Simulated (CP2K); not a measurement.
SnS under changes of volume

One of the cells (24.389 Å³/atom); the others are scaled copies at fixed shape and fractional positions:

```
Sn S
1.0
     4.10122    0.00000    0.00000
     2.05061    3.55176    0.00000
     2.05061    1.18392    3.34863
Sn S
1 1
Cartesian
  4.1012 2.3678 1.6743
  0.0000 0.0000 0.0000
```

Measurements of this composition are mostly on another form, of space group No. 62.

* Program: CP2K 2026.2
* Functional: LDA
* Potentials or basis: GTH_POTENTIALS Sn GTH-PADE-q4, S GTH-PADE-q6; TZVP-MOLOPT-PBE-GTH basis
* Density cutoff: 6123 eV
* k mesh: 8 × 8 × 8
* Occupations: fermi-dirac, width 0.1 eV
* Spin: no spin polarisation

```tsv
volume (Å³/atom)	energy over the lowest point (meV/atom)	pressure (GPa)	gap on the mesh (eV)
22.926	0.00	0.3	0.72
23.413	?	?	?
23.901	5.97	-2.2	0.68
24.389	14.22	-3.2	0.64
24.877	25.52	-4.2	0.55
25.365	39.55	-5.0	0.46
25.852	56.03	-5.8	0.39
```

Q: What does the run at 23.413 Å³/atom give?

A: Energy over the lowest point 1.10 meV/atom; pressure -1.0 GPa; gap on the mesh 0.70 eV.

Worked out: A Birch-Murnaghan fit of order 3 (a polynomial in V^(-2/3)) to the other rows has its minimum at 23.03 Å³/atom with B0 = V·E''(V) = 63 GPa and B' = 4.0. It gives 1.11 meV/atom at 23.413 Å³/atom, against the run's 1.10, and -dE/dV = -1.0 GPa, against -1.0. A parabola through the other rows of the gap, of slope -1.12 eV per unit of ln V there, gives 0.71 eV, against the run's 0.70.

Energies are extrapolated to zero smearing.

Caveats: spin-orbit coupling is left out, which moves the levels of the heavy elements; the basis of atomic orbitals isn't converged, which shifts pressures, moduli and gaps.

A mesh can miss the band edges.

Run times: 7 timed runs behind this (LDA single point; inputs of 2 atoms) took 12 to 19 s of wall time each (median 16 s), on one thread of Arm Neoverse V1. Launch command: `OMP_NUM_THREADS=1 cp2k.psmp -i sns_eos.inp -o sns_eos.out`. The hosts were shared with other jobs.
